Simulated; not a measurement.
Input file:

```yaml
crystal:
  lattice:
    - [1.7847594075, 1.0304313244, 12.577939354]
    - [-1.7847594075, 1.0304313244, 12.577939354]
    - [0.0, -2.0608626487, 12.577939354]
  atoms:
    - { symbol: Tl, position: [0.2902271668, 0.2902271668, 0.2902271668] }
    - { symbol: Tl, position: [0.7097728332, 0.7097728332, 0.7097728332] }
    - { symbol: Tl, position: [0.1232489556, 0.1232489556, 0.1232489556] }
    - { symbol: Tl, position: [0.8767510444, 0.8767510444, 0.8767510444] }
    - { symbol: O, position: [0.4166518301, 0.4166518301, 0.4166518301] }
    - { symbol: O, position: [0.5833481699, 0.5833481699, 0.5833481699] }
basis:
  ecutwfc: 420
kpoints:
  mp_grid: { grid: [12, 12, 12] }
  band_path:
    path:
      - [[0.0, 0.0, 0.0], [0.5, 0.5, 0.5], [0.828859, 0.171141, 0.5]]
      - [[0.5, -0.171141, 0.171141], [0.5, 0.0, 0.0], [0.0, 0.0, 0.0], [0.3355705, -0.3355705, 0.0]]
      - [[0.6644295, 0.0, 0.3355705], [0.5, 0.0, 0.5], [0.0, 0.0, 0.0]]
    npoints: 14
hamiltonian:
  xc: lda
scf:
  occupations: { method: gaussian, width: 0.02 }
  n_extra_bands: 15
output:
  forces: true
  stress: true
  eigenvalues: true
  populations: true
  dos: { projected: true, de: 0.02, nscf_kmesh: { grid: [18, 18, 18] } }
  bader: true
  write_density: true
  write_potential: true
  elf: true
  volumetric_format: npy
```

Command:
```bash
dft run input.yaml --threads 1 --pin off --max-ram 2560MiB --backend cpu --events-out ev --progress --plain --runs-dir out
```

Level of theory: DFT LDA, scalar-relativistic, plane waves, PAW.

Part of what the program printed, abridged:

```
scf.n_extra_bands = 15 over 32 filled bands (N_el = 64.0): the run solves 47 bands
Pseudopotentials: kind: paw
Pseudopotential: Tl, paw, valence charge 13, recommended cutoff 420 eV (normal)
Pseudopotential: O, paw, valence charge 6, recommended cutoff 420 eV (normal)
Functional definition: SPW92
Crystal: 6 atoms, lattice volume = 138.790 Å³
Basis set: ecut = 420 eV, 2653 PW (Γ), FFT grids on a1−a2, a2, −a2+a3
Bands: 47, of which v1, the nominal top of the filled ones, is band 32 counted from 1 (31 counted from 0)
Symmetry: 12 space group operations
Space group: R-3m (ITA 166), of the structure as read, at distance tolerance 5.2e-5 Å
k-points: 189 of 1728
Initial density: superposition of atomic densities (neutral atoms: chi_scale 0, normalization atom), corrected by the library's trained network
Initial wavefunctions: pseudopotential atomic-orbital guess
Functional: x = slater, c = lda
SCF iter   1: F=—  HF=-45694.959666 eV  |F-HF|=—  |Δ(HF+E_count)|=         —  Δρ=1.32e-2  dr2=2.41e-1  ethr=1.77e-3  ⟨swp⟩=6.0  Hψ=36510  notcnv=0  defer=423
SCF iter   2: F=—  HF=-45694.920490 eV  |F-HF|=—  |Δ(HF+E_count)|=   3.92e-2  Δρ=5.48e-3  dr2=4.81e-2  ethr=3.76e-4  ⟨swp⟩=2.0  Hψ=11221  notcnv=0  defer=1656
SCF iter   3: F=—  HF=-45694.912111 eV  |F-HF|=—  |Δ(HF+E_count)|=   8.38e-3  Δρ=6.48e-4  dr2=7.07e-4  ethr=7.51e-5  ⟨swp⟩=2.0  Hψ=9436  notcnv=0  defer=1858
SCF iter   4: F=—  HF=-45694.912020 eV  |F-HF|=—  |Δ(HF+E_count)|=   9.10e-5  Δρ=1.16e-4  dr2=6.33e-5  ethr=1.11e-6  ⟨swp⟩=2.2  Hψ=9487  notcnv=0  defer=1858
SCF iter   5: F=—  HF=-45694.912012 eV  |F-HF|=—  |Δ(HF+E_count)|=   8.01e-6  Δρ=3.79e-5  dr2=3.40e-6  ethr=9.89e-8  ⟨swp⟩=2.5  Hψ=10937  notcnv=0  defer=1858
SCF iter   6: F=—  HF=-45694.912012 eV  |F-HF|=—  |Δ(HF+E_count)|=   5.28e-7  Δρ=1.10e-5  dr2=2.55e-7  ethr=5.31e-9  ⟨swp⟩=2.2  Hψ=8783  notcnv=0  defer=1858
SCF iter   7: F=-45694.912012 eV  HF=-45694.912012 eV  |F-HF|=3.86e-10  |Δ(HF+E_count)|=   7.69e-8  Δρ=2.24e-6  dr2=7.59e-9  ethr=1.56e-10  ⟨swp⟩=13.3  Hψ=61729  notcnv=0
SCF 1 converged in 7 iterations: F = -45694.912012 eV  dr2 = 7.59e-9
SCF converged after 7 iterations
Free energy (F): -45694.912012 eV
Harris-Foulkes:  -45694.912012 eV  (|F-HF|=3.86e-10)
Internal energy: -45694.912012 eV  (E = F + TS)
E sigma→0 (E₀):  -45694.912012 eV
Fermi energy:    7.959990 eV
--- Per-component energies (eV) ---
  E_band       = -39.583181
  E_kinetic    = 1674.629454
  E_local      = -4657.407194  (includes V_loc(G=0)·N_el)
  E_nonlocal   = 1387.376397
  E_hartree    = 1740.422587
  E_xc         = -1058.459379
  E_vxc        = -755.586289  (∫ρ·V_xc dr)
  E_paw        = -39763.831892  (= ΣΔE_a)
  E_vpaw       = -1169.443995  (= ΣTr[D̂ρ^β])
  E_aug_tail   = 0.004912  (compensation charges beyond the density's cutoff)
  E_ewald      = -5017.274498
  E_core_change = -0.372400  (= ΣΔE_core)
  E_smearing   =  0.000000  (= −TS)
--- Forces (eV/Å), atoms counted from 1 ---
  atom   1  Tl     0.00000000     0.00000000    -0.40791042
  atom   2  Tl     0.00000000     0.00000000     0.40791042
  atom   3  Tl     0.00000000     0.00000000    -0.41543026
  atom   4  Tl     0.00000000     0.00000000     0.41543026
  atom   5  O      0.00000000     0.00000000     0.00281835
  atom   6  O      0.00000000     0.00000000    -0.00281835
--- Stress (GPa, compression-positive) ---
       -4.151440       0.000000       0.000000
        0.000000      -4.151440       0.000000
        0.000000       0.000000      -4.117063
  P = ⅓ Tr σ = -4.1400 GPa (-41.400 kbar)
--- Band table (eV; the first three rows and the last of 189) ---
  k-point 0: bands = ["-8.8708", "-8.8649", "-2.7596", "-2.7290", "-2.6847", "-2.6847", "-2.6787", "-2.6787", "-2.6398", "-2.6379", "-2.6081", "-2.6081", "-2.6044", "-2.6044", "-2.4133", "-2.4133", "-2.3645", "-2.3645", "-2.3443", "-2.3443", "-2.2974", "-2.2974", "0.4126", "1.0695", "1.6782", "2.5604", "6.2092", "6.3431", "6.3431", "6.3495", "6.3495", "7.7838", "8.1983", "11.7242", "12.5653", "16.0757", "16.0757", "16.5908", "16.5908", "17.2562", "17.7168", "17.7168", "18.5158", "18.5158", "19.1477", "19.3309", "19.3507"]
  k-point 1: bands = ["-8.8526", "-8.8473", "-2.7377", "-2.7122", "-2.6827", "-2.6724", "-2.6621", "-2.6543", "-2.6388", "-2.6233", "-2.6138", "-2.5998", "-2.5868", "-2.5819", "-2.4349", "-2.4235", "-2.3858", "-2.3836", "-2.3339", "-2.3313", "-2.2998", "-2.2939", "0.5146", "1.1402", "1.7631", "2.5413", "6.0881", "6.2504", "6.3110", "6.3186", "6.3540", "7.7709", "8.5876", "11.8758", "12.4783", "15.0595", "15.8692", "15.8957", "16.2960", "16.6059", "17.1878", "17.3004", "17.5061", "18.3568", "19.0319", "19.2614", "19.6835"]
  k-point 2: bands = ["-8.8032", "-8.7994", "-2.7307", "-2.7042", "-2.6702", "-2.6496", "-2.6357", "-2.6298", "-2.6040", "-2.5896", "-2.5755", "-2.5440", "-2.5332", "-2.5194", "-2.4782", "-2.4391", "-2.4090", "-2.4083", "-2.3291", "-2.3183", "-2.3007", "-2.2882", "0.8270", "1.3333", "2.0149", "2.4893", "5.6706", "6.2234", "6.2323", "6.2529", "6.5031", "7.7185", "9.3655", "11.9648", "12.3925", "13.4828", "14.1923", "14.8274", "15.4401", "15.5059", "16.2634", "16.5352", "16.9807", "17.6783", "18.2640", "18.7583", "19.3905"]
  k-point 188: bands = ["-8.8679", "-8.8677", "-2.7472", "-2.7432", "-2.6902", "-2.6902", "-2.6725", "-2.6725", "-2.6392", "-2.6373", "-2.6140", "-2.6140", "-2.5986", "-2.5986", "-2.3986", "-2.3986", "-2.3959", "-2.3959", "-2.3171", "-2.3171", "-2.3087", "-2.3087", "0.6342", "0.6710", "2.1971", "2.1990", "6.3432", "6.3432", "6.3488", "6.3488", "6.7141", "6.7176", "9.7817", "9.8006", "14.9291", "15.0027", "16.2799", "16.2799", "16.2860", "16.2860", "18.1413", "18.1413", "18.1805", "18.1805", "19.2017", "19.4109", "19.9772"]
--- Löwdin populations: 6 sites ---
  site symbol q [e]
     0     Tl     12.6607
     1     Tl     12.6607
     2     Tl     12.6557
     3     Tl     12.6557
     4      O      6.6283
     5      O      6.6283
  spilling = 0.001728 (of n_electrons = 64.000000)
--- Bader charges: 6 sites ---
  site symbol charge [e]  shift [e]
     0     Tl      0.5433     0.0000
     1     Tl      0.5433     0.0000
     2     Tl      0.5466     0.0000
     3     Tl      0.5466     0.0000
     4      O     -1.0900     0.0001
     5      O     -1.0900     0.0001
  estimated error of the sums over rays = 1.3e-4 e
```

The run converged.

Time: 5.2 min on 1 thread of Arm Neoverse V1, with other jobs on the host, peak memory 2 GiB.

Spin-orbit coupling is left out, which matters for the bands of heavy elements.